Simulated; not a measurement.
**ZnNi: further runs on the relaxed cell**

The task here is to estimate one member of a computed series from the others.

Computed with an electronic-structure code (DFT PBEsol, scalar-relativistic, plane waves, PAW, unless a step's input says otherwise).

2 further runs of the same task are left out: 2 set aside as unsound or not needed.

### Starting point

The structure is cubic, space group Pm-3m (No. 221). Conventional cell: a = 2.842 Å, b = 2.842 Å, c = 2.842 Å, α = 90.00°, β = 90.00°, γ = 90.00°. Around Zn (site symmetry m-3m) lie 8 Ni at 2.46 Å. Around Ni (site symmetry m-3m) lie 8 Zn at 2.46 Å.

Structure file:

```xyz
2
Lattice="2.8416 0.0000 0.0000 0.0000 2.8416 0.0000 0.0000 0.0000 2.8416" Properties=species:S:1:pos:R:3 pbc="T T T"
Zn    1.4208    1.4208    1.4208
Ni    0.0000    0.0000    0.0000
```

It is the result of an earlier relaxation at this level (volume 11.47 Å³/atom; gap on the mesh: none (metal)).

Set-up of the first run:

input.yaml reads:

```yaml
crystal:
  lattice:
    - [2.8416432762, 0.0, 0.0]
    - [0.0, 2.8416432762, 0.0]
    - [0.0, 0.0, 2.8416432762]
  atoms:
    - { symbol: Zn, position: [0.5, 0.5, 0.5] }
    - { symbol: Ni, position: [0.0, 0.0, 0.0] }
basis:
  ecutwfc: 420
kpoints:
  mp_grid: { grid: [14, 14, 14] }
  band_path:
    path:
      - [[0.0, 0.0, 0.0], [0.0, 0.5, 0.0], [0.5, 0.5, 0.0], [0.0, 0.0, 0.0], [0.5, 0.5, 0.5], [0.0, 0.5, 0.0]]
      - [[0.5, 0.5, 0.5], [0.5, 0.5, 0.0]]
    npoints: 14
hamiltonian:
  xc: pbesol
scf:
  occupations: { method: gaussian, width: 0.1 }
  n_extra_bands: 6
output:
  forces: true
  stress: true
  eigenvalues: true
  populations: true
  dos: { projected: true, de: 0.02, nscf_kmesh: { grid: [21, 21, 21] } }
  bader: true
```

The run is started by

```sh
dft run input.yaml --threads 1 --pin off --max-ram 2560MiB --backend cpu --events-out ev --progress --plain --runs-dir out
```

Among the steps run: Static run: bands, density of states and charges; The cell as listed, for comparison; Volume × 0.97; Point at V/V0 = 1.03; The cell scaled to 0.94 of its volume; Volume × 1.06; The cell scaled to 0.91 of its volume; Point at V/V0 = 1.10; Volume × 0.88.

One table of the session follows, with a row left open; its other results are not shown here.

It belongs to the step «Fit of the equation of state». 

```
volume (Å³/atom)  energy above the lowest point (meV/atom)  pressure (GPa)
          10.096                                     113.5           29.96
          10.440                                      59.8           20.38
          10.785                                      24.9           12.37
          11.129                                       5.8            5.65
          11.473                                       0.0            0.01
          11.817                                         ?               ?
          12.161                                      19.8           -8.69
          12.620                                      51.1          -12.99
```

Estimate the missing values for volume (Å³/atom) = 11.817.

Worked estimate for «energy above the lowest point (meV/atom)». A straight line through the neighbours (11.473, 0.0) and (12.161, 19.8) gives 0.0 + (19.8 − 0.0) × (11.817 − 11.473) / (12.161 − 11.473) = 9.9; a parabola fitted to 4 rows on both sides gives 5.4.

As computed: energy above the lowest point (meV/atom): 5.3; pressure (GPa): -4.72. In «energy above the lowest point (meV/atom)» the line misses by +4.6 and the parabola by +0.1.

Limits of these values: The projections leave out shells that the potentials don't hold, such as empty d states. The final runs have no spin polarisation, so a magnetic state may lie lower.

Wall times with 2 atoms in the input, where recorded: PBEsol single point (9 runs), 3 to 26 s each on one thread of Arm Neoverse V1; PBEsol cell relaxation, 6.1 s on one thread of Arm Neoverse V2. This isn't a like-for-like benchmark. The hosts were shared, so the times are rough. The program was a development build.
